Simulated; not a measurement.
What strain does to PbBrF (P4/nmm)

A 6-atom cell of PbBrF started from a crystallographic database, relaxed with r2SCAN+rVV10 in a PAW code. The symmetry is P4/nmm (No. 129, tetragonal); conventional cell a = 4.170 Å, c = 7.555 Å, 21.90 Å³ an atom. Around Pb lie 4 F at 2.54 Å and 4 Br at 3.18 Å; around Br lie 4 Pb at 3.18 Å and 4 F at 3.37 Å; around F lie 4 Pb at 2.54 Å and 4 Br at 3.37 Å.

The axes x, y and z are those of this cell:
```
Pb Br F
1.0
     4.17047    0.00000    0.00000
     0.00000    4.17047    0.00000
     0.00000    0.00000    7.55541
Pb Br F
2 2 2
Direct
  0.00000 0.50000 0.19177
  0.50000 0.00000 0.80823
  0.00000 0.50000 0.65038
  0.50000 0.00000 0.34962
  0.50000 0.50000 0.00000
  0.00000 0.00000 0.00000
```

Unstrained: PBE gives a direct gap of 2.545 eV at Z. The r2SCAN gap is direct at Z: 2.967 eV. With HSE06 the gap is 3.505 eV and direct, at Z. Meshes: PBE 6×6×4, r2SCAN 6×6×4, HSE06 4×4×2. Strains are changes of length per length. After each strain the atoms were relaxed again with r2SCAN+rVV10 within the symmetry that the strain leaves, so tilts or polar shifts that break it weren't tested; points keep the names that they have in the unstrained zone. Calculated for a static, non-magnetic cell.

Changes of the least gap in eV (an overlap counts as a negative gap):
```json
{"strain": "uniaxial +4.88 % along y", "volume change (%)": "+4.9", "space group": "Pmmn", "PBE": "-0.057", "r2SCAN": "-0.055", "HSE06": "-0.040"}
{"strain": "biaxial -3.4 % in x and y, z held", "volume change (%)": "-6.7", "space group": "P4/nmm", "PBE": "+0.042", "r2SCAN": "+0.035", "HSE06": "+0.006"}
{"strain": "isotropic +1.55 % on every length", "volume change (%)": "+4.7", "space group": "P4/nmm", "PBE": "-0.043", "r2SCAN": "-0.039", "HSE06": "-0.019"}
```

Uniaxial +4.88 % along y, other directions held. HSE06: the gap goes from 3.505 to 3.465 eV (-0.040 eV). Stress change with PBE, compression positive: xx -1.90, yy -3.59, zz -1.82 GPa.

Biaxial -3.4 % in x and y, z held. HSE06: the gap goes from 3.505 to 3.511 eV (+0.006 eV). Stress change with PBE, compression positive: xx +5.32, yy +5.32, zz +3.57 GPa.

Isotropic +1.55 % on every length. HSE06: the gap goes from 3.505 to 3.486 eV (-0.019 eV). Stress change with PBE, compression positive: xx -2.37, yy -2.37, zz -1.73 GPa. For HSE06, dE_g/d ln V = -0.4 eV over this step.

Spin-orbit coupling is left out; in compounds of Pb, Bi, Tl or Hg it can lower a gap by up to about 1 eV, split its edges or invert the bands.

The meshes of the hybrids are coarse, so their gaps aren't converged to the digits shown.

Wall times with 6 atoms in the input: PBE single point (4 runs), 2.2 to 3.6 s each; r2SCAN single point (4 runs), 5.2 to 8.2 s each; HSE06 single point (4 runs), 36 to 45 s each. They ran on 4 threads of Arm Neoverse V2. Launch command: `dft run input.yaml --threads 4 --pin off --max-ram 4608MiB --backend cpu --events-out ev --progress --plain --runs-dir out`. The times give a sense of scale, and aren't a controlled comparison. The hosts were shared, and the program was a development build.
